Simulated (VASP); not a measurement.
# MnN (F-43m) in VASP: further runs, part 2 of 2

VASP 6.6.1. Earlier steps stand in the parts before.

### 4 Single point, PBE+U, collinear spin, ferromagnetic start

File INCAR:

```
PREC = Accurate ; ENCUT = 520
EDIFF = 1E-6 ; ISMEAR = -1
SIGMA = 0.05 ; LREAL = F
LASPH = T ; NELM = 100
ALGO = Fast ; ISIF = 2
LWAVE = F ; LCHARG = T
ISPIN = 2 ; MAGMOM = 4 0
LORBIT = 11 ; LMAXMIX = 4
LDAU = T ; LDAUTYPE = 2
LDAUL = 2 -1 ; LDAUU = 4 0
LDAUJ = 0 0 ; LDAUPRINT = 1
GGA = PE ; LELF = T
LVHAR = T
```

File KPOINTS:

```
Automatic mesh
0
Gamma
  8 8 8
```

File POSCAR:

```
MnN
1.0
    0.0000000000      2.1154690100      2.1154690100
    2.1154690100      0.0000000000      2.1154690100
    2.1154690100      2.1154690100      0.0000000000
Mn N
1 1
Direct
    0.0000000000      0.0000000000      0.0000000000
    0.7500000000      0.7500000000      0.7500000000
```

Potentials or basis: VASP PAW PBE potentials, release 64 (Mn_pv, N).

Run with:

```bash
cat potpaw_PBE.64/Mn_pv/POTCAR potpaw_PBE.64/N/POTCAR > POTCAR
mpirun -np 1 vasp_std > vasp.out
```

OUTCAR:

```text
PREC = Accurate
   ENCUT = 520
   EDIFF = 1E-6
   ISMEAR = -1
   LREAL = F
   LASPH = T
   NELM = 100
   ISIF = 2
   ISPIN = 2
   LORBIT = 11
   GGA = PE

 ion  position               nearest neighbor table
   1  0.000  0.000  0.000-   2 1.83   2 1.83   2 1.83   2 1.83
   2  0.750  0.750  0.750-   1 1.83   1 1.83   1 1.83   1 1.83

  LATTYP: Found a face centered cubic cell.
 ALAT       =     4.2309380200

  Lattice vectors:

 A1 = (   0.0000000000,   2.1154690100,   2.1154690100)
 A2 = (   2.1154690100,   0.0000000000,   2.1154690100)
 A3 = (   2.1154690100,   2.1154690100,   0.0000000000)

Analysis of symmetry for initial positions (statically):
=====================================================================
 Subroutine PRICEL returns:
 Original cell was already a primitive cell.

 Routine SETGRP: Setting up the symmetry group for a
 face centered cubic supercell.

 Subroutine GETGRP returns: Found 24 space group operations
 (whereof 24 operations were pure point group operations)
[... 1088 lines left out ...]
     11      13.0767      0.00000
     12      13.5712      0.00000
     13      19.1564      0.00000
     14      20.0747      0.00000
     15      24.4884      0.00000

 [... further k-points ...]

------------------------ aborting loop because EDIFF is reached ----------------------------------------

  FORCE on cell =-STRESS in cart. coord.  units (eV):
  Direction    XX          YY          ZZ          XY          YZ          ZX
  --------------------------------------------------------------------------------------
  -------------------------------------------------------------------------------------
  Total        6.5256738      6.5256738      6.5256738      0.0000000      0.0000000      0.0000000
  in kB      552.1866996    552.1866996    552.1866996      0.0000000      0.0000000      0.0000000
  external PRESSURE =     552.1866996 kB  Pullay stress =       0.0000000 kB

 VOLUME and BASIS-vectors are now :
 -----------------------------------------------------------------------------
  energy-cutoff  :      520.00
  volume of cell :       18.93
      direct lattice vectors                 reciprocal lattice vectors
     0.000000000  2.115469010  2.115469010    -0.236354207  0.236354207  0.236354207
     2.115469010  0.000000000  2.115469010     0.236354207 -0.236354207  0.236354207
     2.115469010  2.115469010  0.000000000     0.236354207  0.236354207 -0.236354207

 POSITION                                       TOTAL-FORCE (eV/Angst)
 -----------------------------------------------------------------------------------
      0.00000      0.00000      0.00000         0.000000      0.000000      0.000000
      3.17320      3.17320      3.17320        -0.000000     -0.000000     -0.000000
 -----------------------------------------------------------------------------------
    total drift:                                0.000001      0.000001      0.000000

  FREE ENERGIE OF THE ION-ELECTRON SYSTEM (eV)
  ---------------------------------------------------
  free  energy   TOTEN  =       -14.2269236639 eV

  energy  without entropy=      -14.2186912852  energy(sigma->0) =      -14.22280747

 total charge

# of ion       s       p       d       tot
------------------------------------------
    1        0.415   6.501   5.169  12.085
    2        1.282   2.556   0.000   3.838
--------------------------------------------------
tot          1.697   9.057   5.169  15.923

 magnetization (x)

# of ion       s       p       d       tot
------------------------------------------
    1        0.038   0.050   3.276   3.364
    2       -0.001  -0.171   0.000  -0.172
--------------------------------------------------
tot          0.037  -0.121   3.276   3.192
```

OSZICAR:

```text
N       E                     dE             d eps       ncg     rms          rms(c)
DAV:   1     0.149262228920E+03    0.14926E+03   -0.10848E+04  1740   0.150E+03
DAV:   2    -0.116581419920E+02   -0.16092E+03   -0.15258E+03  1915   0.386E+02
DAV:   3    -0.180012599204E+02   -0.63431E+01   -0.62989E+01  1908   0.847E+01
DAV:   4    -0.180528601387E+02   -0.51600E-01   -0.51595E-01  2195   0.819E+00
DAV:   5    -0.180534843959E+02   -0.62426E-03   -0.62425E-03  1901   0.836E-01    0.296E+01
RMM:   6    -0.152593014366E+02    0.27942E+01   -0.14991E+01  2002   0.388E+01    0.175E+01
RMM:   7    -0.142442053493E+02    0.10151E+01   -0.21585E+00  1860   0.165E+01    0.117E+01
RMM:   8    -0.142276471485E+02    0.16558E-01   -0.57721E-02  2059   0.233E+00    0.639E+00
RMM:   9    -0.142272290899E+02    0.41806E-03   -0.32147E-02  2045   0.166E+00    0.137E+00
RMM:  10    -0.142263775024E+02    0.85159E-03   -0.73090E-03  1967   0.108E+00    0.291E-01
RMM:  11    -0.142268387949E+02   -0.46129E-03   -0.12892E-03  1990   0.422E-01    0.132E-01
RMM:  12    -0.142269079294E+02   -0.69134E-04   -0.22865E-04  2101   0.196E-01    0.478E-02
RMM:  13    -0.142269215545E+02   -0.13625E-04   -0.66352E-05  2112   0.987E-02    0.289E-02
RMM:  14    -0.142269224199E+02   -0.86536E-06   -0.16941E-05  2006   0.498E-02    0.175E-02
RMM:  15    -0.142269236136E+02   -0.11938E-05   -0.47432E-06  1837   0.257E-02    0.437E-03
RMM:  16    -0.142269236639E+02   -0.50248E-07   -0.83926E-07  1183   0.963E-03
   1 F= -.14226924E+02 E0= -.14222807E+02  d E =-.823238E-02  mag=     3.2520
```

stdout:

```text
POSCAR found type information on POSCAR MnN
 POSCAR found :  2 types and       2 ions
 scaLAPACK will be used
 LDA part: xc-table for (Slater+PW92), standard interpolation
 POSCAR, INCAR and KPOINTS ok, starting setup
 FFT: planning ... GRIDC
 FFT: planning ... GRID_SOFT
 FFT: planning ... GRID
 WAVECAR not read
 entering main loop
```

Hardware: 1 thread of Intel Xeon Platinum 8488C (Sapphire Rapids), shared host.

Results:

- Free energy: -14.2269 eV
- Pressure: 55.2 GPa
- Band gap on the k mesh: none (metal or under the smearing width)
- Net moment: 3.25 μB per cell
- Site moments: Mn +3.36; N -0.17 μB
- Valence electrons inside the program's atomic spheres: Mn 12.09; N 3.84

Eigenvalues of the final occupation matrices:
| site | spin | trace | eigenvalues |
| --- | --- | --- | --- |
| site 1 d | 1 | 4.24 | 0.81 0.81 0.81 0.91 0.91 |
| site 1 d | 2 | 0.96 | 0.07 0.07 0.27 0.27 0.27 |

Caveat: the pressure on the cell as given is tens of GPa; a cell with one magnetic atom can't hold antiferromagnetic order, which such compounds often take. The state reached can hang on the start; a lower one may exist.

### 5 Single point, PBE+U, collinear spin, ferromagnetic start

INCAR, as its differences from that of step 4:

```diff
@@ -9,3 +9,3 @@
 LDAU = T ; LDAUTYPE = 2
-LDAUL = 2 -1 ; LDAUU = 4 0
+LDAUL = 2 -1 ; LDAUU = 5 0
 LDAUJ = 0 0 ; LDAUPRINT = 1
```

KPOINTS is that of step 4.

POSCAR is that of step 4.

Potentials or basis: VASP PAW PBE potentials, release 64 (Mn_pv, N).

Run with:

```bash
cat potpaw_PBE.64/Mn_pv/POTCAR potpaw_PBE.64/N/POTCAR > POTCAR
mpirun -np 1 vasp_std > vasp.out
```

OUTCAR:

```text
PREC = Accurate
   ENCUT = 520
   EDIFF = 1E-6
   ISMEAR = -1
   LREAL = F
   LASPH = T
   NELM = 100
   ISIF = 2
   ISPIN = 2
   LORBIT = 11
   GGA = PE

 ion  position               nearest neighbor table
   1  0.000  0.000  0.000-   2 1.83   2 1.83   2 1.83   2 1.83
   2  0.750  0.750  0.750-   1 1.83   1 1.83   1 1.83   1 1.83

  LATTYP: Found a face centered cubic cell.
 ALAT       =     4.2309380200

  Lattice vectors:

 A1 = (   0.0000000000,   2.1154690100,   2.1154690100)
 A2 = (   2.1154690100,   0.0000000000,   2.1154690100)
 A3 = (   2.1154690100,   2.1154690100,   0.0000000000)
[... 1115 lines left out ...]
  external PRESSURE =     658.7753314 kB  Pullay stress =       0.0000000 kB

 VOLUME and BASIS-vectors are now :
 -----------------------------------------------------------------------------
  energy-cutoff  :      520.00
  volume of cell :       18.93
      direct lattice vectors                 reciprocal lattice vectors
     0.000000000  2.115469010  2.115469010    -0.236354207  0.236354207  0.236354207
     2.115469010  0.000000000  2.115469010     0.236354207 -0.236354207  0.236354207
     2.115469010  2.115469010  0.000000000     0.236354207  0.236354207 -0.236354207

 POSITION                                       TOTAL-FORCE (eV/Angst)
 -----------------------------------------------------------------------------------
      0.00000      0.00000      0.00000         0.000000      0.000000      0.000000
      3.17320      3.17320      3.17320        -0.000000      0.000000     -0.000000
 -----------------------------------------------------------------------------------
    total drift:                                0.000001      0.000001      0.000001

  FREE ENERGIE OF THE ION-ELECTRON SYSTEM (eV)
  ---------------------------------------------------
  free  energy   TOTEN  =       -13.5873393275 eV

  energy  without entropy=      -13.5797997199  energy(sigma->0) =      -13.58356952

 total charge

# of ion       s       p       d       tot
------------------------------------------
    1        0.420   6.512   5.152  12.083
    2        1.283   2.571   0.000   3.854
--------------------------------------------------
tot          1.703   9.082   5.152  15.937

 magnetization (x)

# of ion       s       p       d       tot
------------------------------------------
    1        0.041   0.061   3.543   3.645
    2       -0.003  -0.190   0.000  -0.192
--------------------------------------------------
tot          0.039  -0.129   3.543   3.453
```

Results:

| Quantity | Value |
| --- | --- |
| Free energy | -13.5873 eV |
| Pressure | 65.9 GPa |
| Band gap on the k mesh | none (metal or under the smearing width) |
| Net moment | 3.53 μB per cell |
| Site moments | Mn +3.65; N -0.19 μB |
| Valence electrons inside the program's atomic spheres | Mn 12.08; N 3.85 |

Eigenvalues of the final occupation matrices:
```csv
site,spin,trace,eigenvalues
site 1 d,1,4.37,0.84 0.84 0.84 0.93 0.93
site 1 d,2,0.82,0.06 0.06 0.23 0.23 0.23
```

Caveat: the pressure on the cell as given is tens of GPa; a cell with one magnetic atom can't hold antiferromagnetic order, which such compounds often take.

### 6 Summary

| U | gap on the mesh (eV) | pressure (GPa) | moment (μB) |
| --- | --- | --- | --- |
| Mn d U = 2 eV | none | 34.9 | 2.59 |
| Mn d U = 3 eV | none | 45.9 | 2.99 |
| Mn d U = 4 eV | none | 55.2 | 3.25 |
| Mn d U = 5 eV | none | 65.9 | 3.53 |

Alike in all rows: task single point; level PBE+U; potentials or basis VASP PAW PBE potentials, release 64 (Mn_pv, N); spin collinear, ferromagnetic start; cell as given; k mesh 8 × 8 × 8; cutoff (eV) 520; smearing fermi-dirac 0.05 eV.

Every run on the cell as given and a fine mesh finds a metal.

Caveats: the pressure on the cell as given is tens of GPa; a cell with one magnetic atom can't hold antiferromagnetic order, which such compounds often take.

Absolute energies hang on the potentials; compare differences alone.
